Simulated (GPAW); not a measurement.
# InAs (P6_3mc) in GPAW: a series of runs

The runs below take InAs through band structure, equation of state, with revPBE, PW91, PBE.

Program: GPAW 26.7.0. These are calculated values, not measurements. Logs are shortened: lines on timing, memory, paths and dates and some standing lists are left out, and cuts for length are marked. The log counts tension as positive stress, the text compression.

## Step 1: Starting point

Symmetry: P6_3mc, No. 186, hexagonal system. The conventional cell has a = 4.311 Å, b = 4.311 Å, c = 7.089 Å, α = 90.00°, β = 90.00°, γ = 120.00°. In (site symmetry 3m) is surrounded by 4 As at 2.64 to 2.65 Å. Around As (site symmetry 3m) lie 4 In at 2.64 to 2.65 Å.

Measurements of this composition are mostly on another form, of space group No. 216.

## Step 2: Band structure, revPBE, spin-orbit coupling, no magnetisation

run.py reads:

```python
import numpy as np
from ase.dft.bandgap import bandgap
from ase.io import read, write
from ase.units import GPa
from gpaw import GPAW, PW
from gpaw.spinorbit import soc_eigenstates

atoms = read('InAs.cif')

calc = GPAW(mode=PW(600),
            xc='revPBE',
            kpts={'size': (5, 5, 3), 'gamma': True},
            occupations={'name': 'fermi-dirac', 'width': 0.05},
            nbands=31,
            convergence={'density': 1e-05, 'energy': 1e-05},
            maxiter=150,
            txt='gpaw.txt')
atoms.calc = calc
energy = atoms.get_potential_energy()
forces = atoms.get_forces()
stress = atoms.get_stress()
calc.write('gs.gpw')
write('result.traj', atoms)
print(f'Energy: {energy:.6f} eV')
print('Forces (eV/A):')
print(forces.round(4))
print('Stress (GPa):', (stress / GPa).round(3))
print('Fermi level:', round(calc.get_fermi_level(), 4), 'eV')
print(f'Gap: {bandgap(calc)[0]:.4f} eV, direct: {bandgap(calc, direct=True)[0]:.4f} eV')

path = atoms.cell.bandpath('GMKGALHA,LM,KH', npoints=80, eps=1e-4)
bs_calc = calc.fixed_density(kpts=path, symmetry='off', nbands=52,
                             convergence={'bands': 'CBM+6.0', 'eigenstates': 1e-6}, txt='bands.txt')
bs = bs_calc.band_structure()
bs.write('bs.json')
print(f'Gap on the path: {bandgap(bs_calc)[0]:.4f} eV')

soc = soc_eigenstates(bs_calc, theta=90, phi=0)
np.savetxt('soc_bands.dat', soc.eigenvalues(), fmt='%.4f')
mesh = soc_eigenstates('gs.gpw', theta=90, phi=0)
np.savetxt('soc_mesh.dat', mesh.eigenvalues(), fmt='%.4f')
print('Fermi level with spin-orbit coupling:', round(mesh.fermi_level, 4), 'eV')
```

InAs.cif reads:

```cif
data_InAs
_cell_length_a 4.31139970
_cell_length_b 4.31139970
_cell_length_c 7.08878558
_cell_angle_alpha 90.00000000
_cell_angle_beta 90.00000000
_cell_angle_gamma 120.00000000
_space_group_name_H-M_alt 'P6_3mc'
_space_group_name_Hall 'P 6c -2c'
_space_group_IT_number 186
loop_
_space_group_symop_operation_xyz
'x,y,z'
'x-y,x,z+1/2'
'-y,x-y,z'
'-x,-y,z+1/2'
'-x+y,-x,z'
'y,-x+y,z+1/2'
'y,x,z+1/2'
'x,x-y,z'
'x-y,-y,z+1/2'
'-y,-x,z'
'-x,-x+y,z+1/2'
'-x+y,y,z'
loop_
_atom_site_label
_atom_site_type_symbol
_atom_site_symmetry_multiplicity
_atom_site_Wyckoff_symbol
_atom_site_fract_x
_atom_site_fract_y
_atom_site_fract_z
_atom_site_occupancy
In1 In 2 b 0.3333333333 0.6666666667 0.0005881400 1
As1 As 2 b 0.3333333333 0.6666666667 0.3749118600 1
```

Potentials or basis: the program's PAW data sets (release 1.2.1) made for this functional, pw.

Launch:

```
OMP_NUM_THREADS=1 python run.py
```

gpaw.txt:

```text
__  _  _
 | _ |_)|_||  |
 |__||  | ||/\| - 26.7.0

Input parameters:
  mode=PW(ecut=600.0),
  convergence={'density': 1e-05, 'energy': 1e-05},
  kpts=MonkhorstPack(size=(5, 5, 3), gamma=True),
  maxiter=150,
  nbands=31,
  occupations=Occupations(name='fermi-dirac', width=0.05),
  xc=XC(name='revPBE')

Diagonalizing LCAO Hamiltonian
Converting LCAO to pw mode

            As

        As  In

        In

Atoms  # Å, Bohr magnetons
|   | symbol |         x |        y |        z |    initial magnetic moments |
|---|--------|-----------|----------|----------|-----------------------------|
| 0 |     In | -0.000000 | 2.489188 | 0.004169 | ( 0.0000,  0.0000,  0.0000) |
| 1 |     In |  2.155700 | 1.244594 | 3.548562 | ( 0.0000,  0.0000,  0.0000) |
| 2 |     As | -0.000000 | 2.489188 | 2.657670 | ( 0.0000,  0.0000,  0.0000) |
| 3 |     As |  2.155700 | 1.244594 | 6.202063 | ( 0.0000,  0.0000,  0.0000) |

Unit cell  # Å
| periodic |         x |        y |        z |  lengths |     angles |
|----------|-----------|----------|----------|----------|------------|
|      yes |  4.311400 | 0.000000 | 0.000000 | 4.311400 |  90.000000 |
|      yes | -2.155700 | 3.733782 | 0.000000 | 4.311400 |  90.000000 |
|      yes |  0.000000 | 0.000000 | 7.088786 | 7.088786 | 120.000000 |

Number of symmetries: 6
Symmetry operations  # r_c * U_cc + t_c -> r_c
|   | kind |            matrix            |
|---|------|------------------------------|
| 0 |  σ   |  1, 1, 0,  0,-1, 0,  0, 0, 1 |
| 1 |  E   |  1, 0, 0,  0, 1, 0,  0, 0, 1 |
| 2 |  C3  |  0, 1, 0, -1,-1, 0,  0, 0, 1 |
| 3 |  σ   |  0,-1, 0, -1, 0, 0,  0, 0, 1 |
| 4 |  σ   | -1, 0, 0,  1, 1, 0,  0, 0, 1 |
| 5 |  C3  | -1,-1, 0,  1, 0, 0,  0, 0, 1 |

BZ-sampling:
  Number of BZ points: 75
  Number of IBZ points: 12

  Monkhorst-Pack size: [5, 5, 3]
  Monkhorst-Pack shift: [0, 0, 0]

K-points  # in reciprocal-cell coordinates
|     |                                coordinates |     weight |
|-----|--------------------------------------------|------------|
|   0 | (  0.00000000,   0.00000000,   0.00000000) | 0.01333333 |
|   1 | (  0.00000000,   0.00000000,   0.33333333) | 0.02666667 |
|   2 | (  0.20000000,   0.00000000,  -0.33333333) | 0.08000000 |
|   3 | (  0.20000000,   0.00000000,   0.00000000) | 0.08000000 |
|   4 | (  0.20000000,   0.00000000,   0.33333333) | 0.08000000 |
|   5 | (  0.40000000,  -0.20000000,   0.00000000) | 0.08000000 |
|   6 | (  0.40000000,  -0.20000000,   0.33333333) | 0.16000000 |
|   7 | (  0.40000000,   0.00000000,  -0.33333333) | 0.08000000 |
|   8 | (  0.40000000,   0.00000000,   0.00000000) | 0.08000000 |
|   9 | (  0.40000000,   0.00000000,   0.33333333) | 0.08000000 |
| ... |                                            |            |
|  11 | (  0.40000000,   0.40000000,   0.33333333) | 0.16000000 |

Plane wave coefficients: 3823
Cutoff: 600.0 eV

Spin-components: 1 (collinear spins)
Bands:           31
Projectors:      22
Spin-degeneracy: 2
Datatype:        complex128

Parallelization:
  kpt:    1
  domain: 1
  band:   1

Density:
  Valence electrons: 36.0
  Components: 1
  Grid points: [25 25 42]
  Charge: 0.0  # |e|

Potential:
  Grid points: [25 25 42]

species:
  In:
    name:    Indium
    Z:       49.0
    valence: 13
    core:    36
    charge:  0.0  # [|e|]
    compensation charges:
      type: gauss
      rc: 0.36  # [Å]
      lmax: 2
    cutoffs:
      filter: 2.09  # [Å]
      core: 2.48  # [Å]
    projectors
    | kind |    occ | energy [eV] | rcut [Å] |
    |------|--------|-------------|----------|
    |   5s |  2.000 |      -8.129 |    1.185 |
    |   5p |  1.000 |      -2.456 |    1.244 |
    |   4d | 10.000 |     -18.611 |    1.148 |
    |    s |        |      19.083 |    1.185 |
    |    p |        |      24.755 |    1.244 |
    |    d |        |       8.601 |    1.148 |

    Using partial waves for In as LCAO basis

  As:
    name:    Arsenic
    Z:       33.0
    valence: 5
    core:    28
    charge:  0.0  # [|e|]
    compensation charges:
      type: gauss
      rc: 0.33  # [Å]
      lmax: 2
    cutoffs:
      filter: 1.87  # [Å]
      core: 2.96  # [Å]
    projectors
    | kind |    occ | energy [eV] | rcut [Å] |
    |------|--------|-------------|----------|
    |   4s |  2.000 |     -14.425 |    1.058 |
    |   4p |  3.000 |      -5.155 |    1.058 |
    |    s |        |      12.786 |    1.058 |
    |    p |        |      22.056 |    1.058 |
    |    d |        |       0.000 |    1.058 |

    Using partial waves for As as LCAO basis

Reference energy: -442978.335198  # eV

eigensolver:
  PPCG
  Converge bands: occupied
  niter=2

density mixing:
  MSR1-Mixer
  Pratt-step length: 0.05
  Maximum mixing coefficient: 0.75
  Old densities: 10
  SVD Regularization: 0.005
  Good broyden scale: 1.0
  Trust region scale: 1.0
  Backstep threshold: 4.0
  History deletion threshold: 6.0
  Fourier metric: weight=20.0, sigma=0.015

occupation numbers:
  Fermi-Dirac:
    width: 0.0500  # eV

poisson solver:
  ecut: 4800.0  # eV

xc functional:
  name: revPBE with 2 nearest neighbor stencil

convergence criteria:
- Maximum integral of absolute [dens]ity change: 1e-05 electrons / valence electron
- Maximum [total energy] change in last 3 cyles: 1e-05 eV / valence electron
- Maximum integral of absolute [eigenst]ate change: 4e-08 eV^2 / valence electron
maximum number of iterations: 150

SCF iterations
|iter     | |      energy | eigst |  dens |
|---------|-|-------------|-------|-------|
|iter:   1| |  -15.022210 | -0.35 |       |
|iter:   2| |  -14.935562 | -2.29 | -1.17 |
|iter:   3| |  -14.622127 | -1.83 | -1.20 |
|iter:   4| |  -14.628519 | -3.16 | -1.78 |
|iter:   5| |  -14.629555 | -3.93 | -2.30 |
|iter:   6| |  -14.629696 | -5.28 | -3.01 |
|iter:   7| |  -14.629715c| -6.17 | -3.46 |
|iter:   8| |  -14.629713c| -6.95 | -3.99 |
|iter:   9| |  -14.629713c| -8.16c| -4.63 |
|iter:  10| |  -14.629713c| -8.41c| -5.06c|

Converged in 10 steps
Energy contributions relative to reference atoms: (reference = -442978.335198)

Energy contributions:
  Kinetic:          50.191876
  Coulomb:         -46.407465
  Zero:              0.283277
  External:          0.000000
  Xc:              -18.696169
  Entropy:          -0.002465
  Spinorbit:         0.000000
  ----------------------------
  Free energy:     -14.630946
  Extrapolated:    -14.629713

dipole moment: (0.000003, -0.000014, -20.094757)  # |e|*Ang

Fermi level: 4.675
Eigenvalues  # (at kpt = [0.000, 0.000, 0.000])
| band index |      eig [eV] | occ [0-2] |
|------------|---------------|-----------|
|          0 |        -9.766 |     2.000 |
|        ... |               |           |
|         11 |        -5.646 |     2.000 |
|         12 |        -0.969 |     2.000 |
|         13 |         3.651 |     2.000 |
|         14 |         3.651 |     2.000 |
|         15 |         4.405 |     1.991 |
|         16 |         4.578 |     1.749 |
[... 8 lines left out ...]
|         25 |        12.017 |     0.000 |
|         26 |        12.332 |     0.000 |
|        ... |               |           |
|         30 |        14.197 |     0.000 |

No gap
No difference between direct/indirect transitions

Forces  # eV/Ang
|        x |        y |        z |
|----------|----------|----------|
|  0.00000 |  0.00000 |  0.02298 |  # In   0
| -0.00000 |  0.00000 |  0.02323 |  # In   1
|  0.00000 | -0.00000 | -0.02298 |  # As   2
| -0.00000 | -0.00000 | -0.02325 |  # As   3

Stress tensor  # eV/Ang^3
|         x |         y |         z |
|-----------|-----------|-----------|
| -0.019513 |  0.000000 |  0.000000 |
|  0.000000 | -0.019513 |  0.000000 |
|  0.000000 |  0.000000 | -0.018308 |

# Writing to gs.gpw (mode='')
```

Wall time 2.5 min (1 thread of Arm Neoverse V2, shared host); peak memory 0.62 GiB.

Results:

```yaml
Free_energy: -14.6309 eV
Pressure: 3.1 GPa
Largest_force: 0.023 eV/Å
Band_gap_on_the_k_mesh: 0.06 eV, direct
Band_gap_along_the_path: 0.03 eV, indirect (least direct gap 0.05 eV)
```

Forces in eV/Å, atoms in the order of the input:
```
In   0.000  0.000  0.023
In   0.000  0.000  0.023
As   0.000  0.000 -0.023
As   0.000  0.000 -0.023
```

Stress tensor (GPa, compression positive):
```
3.13 0.00 0.00
0.00 3.13 0.00
0.00 0.00 2.93
```

Levels at the corners of the path, in eV from the valence-band top:
| point | band 32 | band 33 | band 34 | band 35 | band 36 | band 37 | band 38 | band 39 | band 40 | band 41 |
| --- | --- | --- | --- | --- | --- | --- | --- | --- | --- | --- |
| Γ | -0.39 | -0.30 | -0.30 | -0.02 | -0.02 | 0.03 | 0.03 | 0.65 | 0.65 | 3.40 |
| M | -2.35 | -1.97 | -1.97 | -1.07 | -1.07 | 1.60 | 1.60 | 2.00 | 2.00 | 3.59 |
| K | -2.56 | -2.56 | -2.56 | -2.28 | -2.28 | 2.56 | 2.56 | 3.79 | 3.99 | 4.01 |
| Γ | -0.39 | -0.30 | -0.30 | -0.02 | -0.02 | 0.03 | 0.03 | 0.65 | 0.65 | 3.40 |
| A | -0.78 | -0.52 | -0.52 | -0.52 | -0.52 | 1.18 | 1.18 | 1.18 | 1.18 | 4.16 |
| L | -1.92 | -1.77 | -1.77 | -1.77 | -1.77 | 1.37 | 1.37 | 1.37 | 1.37 | 3.10 |
| H | -3.15 | -1.55 | -1.55 | -1.50 | -1.50 | 2.02 | 2.02 | 2.10 | 2.10 | 4.52 |
| A | -0.78 | -0.52 | -0.52 | -0.52 | -0.52 | 1.18 | 1.18 | 1.18 | 1.18 | 4.16 |
| L | -1.92 | -1.77 | -1.77 | -1.77 | -1.77 | 1.37 | 1.37 | 1.37 | 1.37 | 3.10 |
| M | -2.35 | -1.97 | -1.97 | -1.07 | -1.07 | 1.60 | 1.60 | 2.00 | 2.00 | 3.59 |
| K | -2.56 | -2.56 | -2.56 | -2.28 | -2.28 | 2.56 | 2.56 | 3.79 | 3.99 | 4.01 |
| H | -3.15 | -1.55 | -1.55 | -1.50 | -1.50 | 2.02 | 2.02 | 2.10 | 2.10 | 4.52 |

Caveat: spin-orbit coupling was added after a scalar SCF, so levels and gaps hold it while energy, forces, pressure and moments don't; this program's spin-orbit splittings come out too wide for heavy elements. Expect the measured gap to be larger: semilocal functionals such as revPBE lack the derivative discontinuity.

## Step 3: Band structure, PW91, spin-orbit coupling, no magnetisation

run.py: that of step 2 with these lines changed.

```diff
@@ -4,9 +4,11 @@
 from ase.units import GPa
-from gpaw import GPAW, PW
+from gpaw import GPAW, PW, setup_paths
 from gpaw.spinorbit import soc_eigenstates
 
-atoms = read('InAs.cif')
+setup_paths.insert(0, '.')
+
+atoms = read('InAs.xyz')
 
 calc = GPAW(mode=PW(600),
-            xc='revPBE',
+            xc='GGA_X_PW91+GGA_C_PW91',
             kpts={'size': (5, 5, 3), 'gamma': True},
```

InAs.xyz reads:

```xyz
4
Lattice="4.3113997005 0.0000000000 0.0000000000 -2.1556998503 3.7337816665 0.0000000000 0.0000000000 0.0000000000 7.0887855800" Properties=species:S:1:pos:R:3 pbc="T T T"
In    -0.0000000002      2.4891877778      0.0041691984
In     2.1556998504      1.2445938887      3.5485619884
As    -0.0000000002      2.4891877778      2.6576697869
As     2.1556998504      1.2445938887      6.2020625769
```

Potentials or basis: PAW data sets generated in the run's folder for this functional, pw.

Launch:

```
gpaw-setup -f GGA_X_PW91+GGA_C_PW91 As In
OMP_NUM_THREADS=1 python run.py
```

Wall time 2.5 min (1 thread of Arm Neoverse V2, shared host); peak memory 0.63 GiB.

Results (log left out):

```
Free energy             : -15.8893 eV
Pressure                : 1.7 GPa
Largest force           : 0.023 eV/Å
Band gap on the k mesh  : 0.06 eV, direct
Band gap along the path : 0.03 eV, indirect (least direct gap 0.06 eV)
```

Forces in eV/Å, atoms in the order of the input:
```
In   0.000  0.000  0.023
In   0.000  0.000  0.023
As   0.000  0.000 -0.023
As   0.000  0.000 -0.023
```

Stress tensor (GPa, compression positive):
```
1.74 0.00 0.00
0.00 1.74 0.00
0.00 0.00 1.56
```

Levels at the corners of the path, in eV from the valence-band top:
```
point  band 34  band 35  band 36  band 37  band 38  band 39
    Γ    -0.36    -0.03    -0.03     0.03     0.03     0.55
    M    -1.99    -1.08    -1.08     1.51     1.51     1.91
    K    -2.57    -2.30    -2.30     2.46     2.46     3.72
    Γ    -0.36    -0.03    -0.03     0.03     0.03     0.55
    A    -0.53    -0.53    -0.53     1.08     1.08     1.08
    L    -1.78    -1.78    -1.78     1.27     1.27     1.27
    H    -1.56    -1.50    -1.50     1.94     1.94     2.02
    A    -0.53    -0.53    -0.53     1.08     1.08     1.08
    L    -1.78    -1.78    -1.78     1.27     1.27     1.27
    M    -1.99    -1.08    -1.08     1.51     1.51     1.91
    K    -2.57    -2.30    -2.30     2.46     2.46     3.72
    H    -1.56    -1.50    -1.50     1.94     1.94     2.02
```

Caveat: spin-orbit coupling was added after a scalar SCF, so levels and gaps hold it while energy, forces, pressure and moments don't; this program's spin-orbit splittings come out too wide for heavy elements.

(Continued in part 2 of 2.)
